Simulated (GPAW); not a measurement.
MoSeS, 6 atoms in the cell. The cell holds a slab with vacuum, 6 atoms: a = 3.250 Å, b = 3.250 Å, c = 22.182 Å, α = 90.00°, β = 90.00°, γ = 120.00°. 

```yaml
Program: GPAW 26.7.0
Task: single point
Functional: LDA
Potentials_or_basis: the program's PAW data sets (release 1.2.1) made for this functional
Cutoff: 450 eV
Basis: pw
k_mesh: 8 × 8 × 1
Occupations: fermi-dirac, width 0.05 eV
Spin: no spin polarisation
Maxiter: 120
Convergence: default
```

Potentials or basis: the program's PAW data sets (release 1.2.1) made for this functional, pw.

Launch:

```sh
$ OMP_NUM_THREADS=1 python run.py
```

Hardware: 1 thread of Intel(R) Xeon(R) Platinum 8375C CPU @ 2.90GHz (Ice Lake), with other jobs on the host.

Question: How long does it take, and how much memory?

Answer: Run time: 31 s on 1 thread of Intel(R) Xeon(R) Platinum 8375C CPU @ 2.90GHz (Ice Lake) (shared host), peak memory 0.23 GiB. Counts: scf iterations 13, plane waves 4431, bands 46, k points 10.
